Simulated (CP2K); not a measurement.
AlRh:

```
Rh Al
1.0
     2.97732    0.00000    0.00000
     0.00000    2.97732    0.00000
     0.00000    0.00000    2.97732
Rh Al
1 1
Cartesian
  1.4887 1.4887 1.4887
  0.0000 0.0000 0.0000
```

The cell comes from a database or a generator and needn't be the stable form of this composition.

```yaml
Program: CP2K 2026.2
Task: single point
Functional: PBE
Potentials_or_basis: POTENTIAL_UZH Rh GTH-PBE-q17, Al GTH-PBE-q3; TZVP-MOLOPT-PBE-GTH basis
Density_cutoff: 6123 eV
k_mesh: 9 × 9 × 9
Occupations: fermi-dirac, width 0.05 eV
Spin: no spin polarisation
```

On this cell: pressure 5.7 GPa; largest force zero by symmetry; band gap on the k mesh none (metal or under the smearing width).

The same run follows on a disturbed copy (atoms moved at random, drawn with an rms of 0.05 Å):

```
CELL_PARAMETERS angstrom
2.97732 0.00000 0.00000
0.00000 2.97732 0.00000
0.00000 0.00000 2.97732
ATOMIC_POSITIONS crystal
Rh 0.52445 0.52278 0.51101
Al 0.99278 0.00639 0.00155
```

Q: What changes?

A: The energy (extrapolated to zero smearing) moves by +20.2 meV/atom; pressure 6.6 GPa; largest force 0.744 eV/Å; band gap on the k mesh none (metal or under the smearing width).

Forces on the atoms (eV/Å):
```
Rh  -0.635 -0.335 -0.195
Al   0.635  0.336  0.195
```

Stress tensor (GPa, compression positive):
```
6.37 0.75 0.43
0.75 6.67 0.23
0.43 0.23 6.75
```

Caveats: the basis of atomic orbitals isn't converged, which shifts pressures, moduli and gaps.

Of two timed runs behind this (PBE single point; inputs of 2 atoms), the shorter took 56 s of wall time and the longer 85 s, on one thread of Intel Xeon 6975P-C (Granite Rapids). Launch command: `OMP_NUM_THREADS=1 cp2k.psmp -i alrh_scf.inp -o alrh_scf.out`. The hosts were shared with other jobs, which can slow a run.
